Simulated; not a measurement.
# C, C2 sheet, C4 slab and more: relaxing cell and atoms, single point and relaxing the atoms, part 1 of 2

The task, for C, C2 sheet, C4 slab and more: 6 runs in a chain (relaxing cell and atoms, single point and relaxing the atoms).

Method: DFT PBE+D3(BJ), scalar-relativistic, plane waves, PAW.

**Measured values to compare with.**

The room-temperature lattice constants, quoted from earlier experiment, are a = 2.462 Å and c = 6.707 Å [6]. X-ray diffraction on SP-1 graphite powder gives a layer spacing of 3.36 Å [8], within 0.01 Å of half that c. A static calculation should be compared with a shorter c: cooling to low temperature removes roughly 0.04 Å, and zero-point motion accounts for a further small expansion. The in-plane constant hardly changes on cooling.

The interlayer energy scatters widely, partly because its definition varies. Thermal desorption of polyaromatic hydrocarbons gives a binding energy of 52 ± 5 meV per carbon atom, which the source identifies with the interlayer cohesive energy; it derives a cleavage energy of 61 ± 5 meV/atom from this [7]. Earlier results quoted there are 43 ± 5 meV/atom from heats of wetting and 35 meV/atom from the radial deformation of multi-wall nanotubes [7]. All these routes are indirect.

Force microscopy at 22 °C in ambient air gives average cohesion energies of 0.328 ± 0.028 J/m² for normal separation and 0.361 ± 0.014 J/m² for shear; the source suggests that friction may slightly raise the shear value [4]. Earlier measurements on micrometre-sized square mesas, quoted there, gave 0.35 and 0.37 ± 0.01 J/m², while one on much smaller circular mesas was about a third lower [4]. Energies of 0.33 to 0.37 J/m² correspond to roughly 54 to 61 meV per surface atom. They belong beside a calculated cleavage energy, not the slightly smaller cost of removing one layer.

Inelastic x-ray scattering on a single crystallite of a natural flake, with a total resolution of 3 meV, places the E2g LO mode at 196.0 meV and the B2g out-of-plane optical mode at 107.6 meV, both near Γ [3]. The out-of-phase layer mode ZO′ lies at 13.6 and 23.3 meV at 0.16 and 0.4 of the way from Γ to M [3]. Extrapolation to Γ falls about 3 meV below the 15.7 meV quoted from neutron scattering, which the source regards as agreement [3]. The two finite-wavevector points make the more direct test of a calculated dispersion.

For the electronic structure, valence-band photoemission from HOPG shows features near 3.0 eV (2p-π), 6.0 eV (2p-σ+π), 8.0 eV (2p-σ) and 10.0 eV (2s-σ) [9]. These suit comparison with a cross-section-weighted density of states, not with band energies at a single k-point. The C 1s binding energy is 284.4 ± 0.05 eV [2]. Room-temperature absorption at the carbon K edge of HOPG has π* and σ* resonances around 285 and 292 eV [5]; the core hole pulls spectral weight to lower energy than in the ground-state density of empty states.

Ellipsometry on HOPG at 23 K and 543.5 nm gives n = 2.645 ± 0.030 and k = 0.964 ± 0.037 [1]. The source lists literature values from 2.15 to 2.73 for n and from 0.57 to 1.94 for k, so k in particular is poorly settled. These are effective isotropic constants, so neither should be equated with a calculated in-plane component.

Sources

[1] "Ellipsometry with polarisation analysis at cryogenic temperatures inside a vacuum chamber" (2013, arXiv:1307.5879)
[2] "Highly Boron-Doped Graphite and Diamond Synthesized From Adamantane and Ortho-Carborane under High Pressure" (2021, arXiv:2108.04709)
[3] "The phonon dispersion of graphite by inelastic x-ray scattering" (2007, arXiv:0705.2418)
[4] "Direct measurements of interfacial adhesion in 2D materials and van der Waals heterostructures in ambient air" (2020, doi:10.1038/s41467-020-19411-7)
[5] "Defect-induced magnetism in graphite through neutron irradiation" (2014, arXiv:1410.1308)
[6] "Defect topology and annihilation by cooperative cascading movement of atoms in highly neutron irradiated graphite" (2020, arXiv:2002.05975)
[7] "The interlayer cohesive energy of graphite from thermal desorption of polyaromatic hydrocarbons" (2003, arXiv:cond-mat/0308451)
[8] "Reversible Fluorination of Graphene: towards a Two-Dimensional Wide Bandgap Semiconductor" (2010, arXiv:1005.0113)
[9] "Chemical Modification of Graphene Oxide by Nitrogenation: An X-ray Absorption and Emission Spectroscopy Study" (2017, doi:10.1038/srep42235)

The values used for the comparison:

“The phonon dispersion of graphite by inelastic x-ray scattering”, 2007, arxiv:0705.2418 quotes, for a bulk crystal of C: lattice constant a 2.464 Å; lattice constant c 6.711 Å.

The runs below are set against these values where they give the same quantity.

### 1 Starting point

The structure is hexagonal, space group P6_3/mmc (No. 194). Conventional cell: a = 2.460 Å, b = 2.460 Å, c = 6.700 Å, α = 90.00°, β = 90.00°, γ = 120.00°. C (site symmetry -6m2) is surrounded by 3 C at 1.42 Å.

Structure file:

```xyz
4
Lattice="2.4600 0.0000 0.0000 -1.2300 2.1304 0.0000 0.0000 0.0000 6.7000" Properties=species:S:1:pos:R:3 pbc="T T T"
C     0.0000    0.0000    0.0000
C     0.0000    1.4203    0.0000
C     0.0000    0.0000   -3.3500
C     1.2300    0.7101   -3.3500
```

### 2 Relaxing cell and atoms: C, no spin

input.yaml

```yaml
crystal:
  lattice:
    - [2.46, 0.0, 0.0]
    - [-1.23, 2.1304224933, 0.0]
    - [0.0, 0.0, 6.7]
  atoms:
    - { symbol: C, position: [0.0, 0.0, 0.0] }
    - { symbol: C, position: [0.3333333333, 0.6666666667, 0.0] }
    - { symbol: C, position: [0.0, 0.0, -0.5] }
    - { symbol: C, position: [0.6666666667, 0.3333333333, -0.5] }
scf:
  occupations: { method: gaussian, width: 0.05 }
output:
  forces: true
  stress: true
  write_density: true
  write_potential: true
  elf: true
  volumetric_format: npy
hamiltonian:
  xc: pbe
  dispersion: d3bj
kpoints:
  mp_grid: { grid: [12, 12, 4] }
relax:
  f_tol: 0.003
  max_steps: 60
  cell: { stress_tol: 0.02 }
```

On the command line:

```bash
$ dft run input.yaml --threads 8 --pin off --max-ram 14336MiB --backend cpu --events-out ev --progress --plain --runs-dir out
```

The log of the run, cut to the lines that bear on the results:

```text
Warning: RAYON_NUM_THREADS=8 ignored (pool sized by the plan → 8); use --threads N
[...]
Pseudopotentials: kind: paw
Pseudopotential: C, paw, valence charge 4, recommended cutoff 420 eV (normal), C.paw
Functional definition: PBE
[...]
Crystal: 4 atoms, lattice volume = 35.114 Å³
Basis set: ecut = 420 eV, 665 PW (Γ), exchange–correlation on 36×36×90 points (8 copies of the dense FFT grid, shifted against one another)
Bands: 12, of which v1, the nominal top of the filled ones, is band 8 counted from 1 (7 counted from 0)
Symmetry: 24 space group operations
Space group: P63/mmc (ITA 194), of the structure as read, at distance tolerance 3.3e-5 Å
k-points: 57 of 576
[...]
SCF iter   1: F=—  HF=-1004.331412 eV  |F-HF|=—  |Δ(HF+E_count)|=         —  Δρ=2.55e-3  dr2=1.82e-3  ethr=1.77e-3  ⟨swp⟩=5.8  Hψ=3755  notcnv=0
[...]
relax step   1: F+E_penalty+E_count = -1004.33205851 eV  Δ(F+E_penalty+E_count) = +0.000e0 eV  max|allowed force component| = 2.683e-16 eV/Å  Δτ_max = 0.0000 Å  P = +1.856 GPa  Ω = 35.114 Å³  (6 SCF iters, dr2 threshold 1.00e-7 eV, accepted)
[...]
relax step   5: F+E_penalty+E_count = -1004.33312402 eV  Δ(F+E_penalty+E_count) = +9.892e-5 eV  max|allowed force component| = 5.829e-16 eV/Å  Δτ_max = 0.0000 Å  P = +0.003 GPa  Ω = 35.369 Å³  energy of the carried Pulay correction = -1.021e-4 eV  (6 SCF iters, accepted)
[...]
Free energy (F): -1004.333207 eV
[...]
E sigma→0 (E₀):  -1004.332737 eV
Entropy (-TS):   -0.000940 eV (-0.235 meV/atom)
Fermi energy:    6.956804 eV
[...]
--- Forces (eV/Å), atoms counted from 1 ---
  atom   1  C     -0.00000000    -0.00000000    -0.00000000
  atom   2  C      0.00000000     0.00000000     0.00000000
  atom   3  C     -0.00000000     0.00000000     0.00000000
  atom   4  C      0.00000000    -0.00000000    -0.00000000
[...]
--- Stress (GPa, compression-positive) ---
        0.002627       0.000000       0.000000
        0.000000       0.002627       0.000000
        0.000000       0.000000       0.010198
  P = ⅓ Tr σ = 0.0052 GPa (0.052 kbar)
--- Band table (eV; the first three rows and the last of 57) ---
  k-point 0: bands = ["-12.6882", "-12.3917", "-1.5474", "0.4028", "3.9421", "3.9421", "3.9596", "3.9596", "11.2374", "15.3036", "15.3036", "15.3531"]
[...]
--- Relaxed structure (4 steps of the walk, 4 accepted, 2 SCFs on fresh bases) ---
  F+E_penalty+E_count = -1004.33320659 eV   max|allowed force component| = 6.754e-16 eV/Å   (the final SCF, on the basis selected at the relaxed cell)
  cell:  # Å, volume = 35.3685 Å³
    - [2.4650575907376937, 2.5138644503567706e-33, 2.6766326521784313e-33]
    - [-1.2325287953688469, 2.1348024953705065, -3.568073346557414e-34]
    - [7.290015760014794e-33, 3.086763429916175e-33, 6.72097254302591]
  atoms:
    - { symbol: C, position: [1.2765124954507892e-32, -5.7856841461326466e-33, 1.7170405044846945e-34] }
    - { symbol: C, position: [0.3333333333333333, 0.6666666666666667, 6.755875990397555e-36] }
    - { symbol: C, position: [-7.819170063793219e-33, 4.821403455110538e-33, -0.49999999999999994] }
    - { symbol: C, position: [0.6666666666666667, 0.3333333333333333, -0.49999999999999994] }
```

It took 1.9 s on 8 threads of Arm Neoverse V1, shared host; peak memory 0.34 GiB.

Relaxation path:

| step | E - E(step 1) (eV/cell) | largest force component (eV/Å) | pressure (GPa) | volume (Å³) |
| --- | --- | --- | --- | --- |
| 1 | 0.0000 | 0.0000 | 1.86 | 35.11 |
| 2 | -0.0005 | 0.0000 | 0.49 | 35.30 |
| 3 | -0.0005 | 0.0000 | 0.00 | 35.34 |
| 4 | -0.0012 | 0.0000 | 0.04 | 35.34 |
| 5 | -0.0011 | 0.0000 | 0.00 | 35.37 |
| 6 | -0.0011 | 0.0000 | 0.01 | 35.37 |

Step 1 is the start. Steps 4, 6 each repeat the geometry before them on a plane-wave basis chosen anew, so the energy can jump there without any move.

|  | before | after | change |
| --- | --- | --- | --- |
| a (Å) | 2.460 | 2.465 | +0.2 % |
| b (Å) | 2.460 | 2.465 | +0.2 % |
| c (Å) | 6.700 | 6.721 | +0.3 % |
| volume (Å³/atom) | 8.78 | 8.84 | +0.7 % |
| shortest distance (Å) | 1.420 | 1.423 | +0.2 % |
| space group (0.01 Å) | P6_3/mmc | P6_3/mmc | same |

Forces and stress were held to the start's 24 operations: a distortion of lower symmetry was not tested.

Density in a lattice plane of the grid's cell (edges 2.47 and 6.72 Å, at 0.000 of the third edge), which holds C.

Ten even steps from ' ' (0.03 e/Å³) to '@' (1.91 e/Å³):
```
####++------++##
----::......::--
..              
                
                
                
..              
----::......::--
####++------++##
@@@@##++==++##@@
####++------++##
----::......::--
..              
                
                
                
..              
----::......::--
####++------++##
@@@@##++==++##@@
```
Columns run along the first of these edges and rows up along the second, over one cell in 8 and 20 even steps from the bottom left corner. Atoms in the plane (fractional): C at (0.00, 0.00), C at (1.00, 0.50).

ELF in the same plane.

Ten even steps from ' ' (0.01) to '@' (0.81):
```
::**@@%%**%%@@**
##%%%%**++**%%%%
****++------++**
::....      ....
                
::....      ....
****++------++**
##%%%%**++**%%%%
--**@@%%**%%@@**
  ==@@@@**@@@@==
--**@@%%**%%@@**
##%%%%**++**%%%%
****++------++**
::....      ....
                
::....      ....
****++------++**
##%%%%**++**%%%%
::**@@%%**%%@@**
  ==@@@@**@@@@==
```
Columns run along the first of these edges and rows up along the second, over one cell in 8 and 20 even steps from the bottom left corner. Atoms in the plane (fractional): C at (0.00, 0.00), C at (1.00, 0.50).

Both are smooth fields of the valence electrons: close to the nuclei they are not physical.

The highest ELF values outside the cores: 0.94 on the C–C line, 0.7 Å from C.

### 3 Single point: C2 sheet

input.yaml

```yaml
crystal:
  lattice:
    - [2.46, 0.0, 0.0]
    - [-1.23, 2.1304224933, 0.0]
    - [0.0, 0.0, 18.0]
  atoms:
    - { symbol: C, position: [0.0, 0.0, 0.5] }
    - { symbol: C, position: [0.3333333333, 0.6666666667, 0.5] }
scf:
  occupations: { method: gaussian, width: 0.05 }
output:
  forces: true
hamiltonian:
  xc: pbe
  dispersion: d3bj
kpoints:
  mp_grid: { grid: [12, 12, 1] }
```

On the command line:

```bash
$ dft run input.yaml --threads 8 --pin off --max-ram 14336MiB --backend cpu --events-out ev --progress --plain --runs-dir out
```

The log of the run, cut to the lines that bear on the results:

```text
Warning: RAYON_NUM_THREADS=8 ignored (pool sized by the plan → 8); use --threads N
[...]
[... 3 set-up lines as earlier in the session ...]
[...]
Crystal: 2 atoms, lattice volume = 94.335 Å³
Basis set: ecut = 420 eV, 1783 PW (Γ), exchange–correlation on 36×36×250 points (8 copies of the dense FFT grid, shifted against one another)
Bands: 8, of which v1, the nominal top of the filled ones, is band 4 counted from 1 (3 counted from 0)
[... 1 set-up line as earlier in the session ...]
Space group: P6/mmm (ITA 191), of the structure as read, at distance tolerance 4.6e-5 Å
k-points: 19 of 144
[...]
SCF iter   1: F=—  HF=-502.055233 eV  |F-HF|=—  |Δ(HF+E_count)|=         —  Δρ=1.77e-3  dr2=2.63e-3  ethr=1.77e-3  ⟨swp⟩=5.7  Hψ=1158  notcnv=0
[...]
SCF iter   6: F=-502.055280 eV  HF=-502.055280 eV  |F-HF|=2.94e-8  |Δ(HF+E_count)|=   7.05e-7  Δρ=7.46e-7  dr2=4.39e-10  ethr=2.69e-10  ⟨swp⟩=2.8  Hψ=550  notcnv=0
[...]
SCF converged after 6 iterations
Free energy (F): -502.055280 eV
[...]
E sigma→0 (E₀):  -502.054888 eV
Entropy (-TS):   -0.000784 eV (-0.392 meV/atom)
Fermi energy:    -2.119364 eV
[...]
--- Forces (eV/Å), atoms counted from 1 ---
  atom   1  C     -0.00000000    -0.00000000    -0.00000000
  atom   2  C     -0.00000000     0.00000000     0.00000000
[...]
```

It took 0.31 s on 8 threads of Arm Neoverse V1, shared host; peak memory 0.32 GiB.

(Continued in part 2 of 2.)
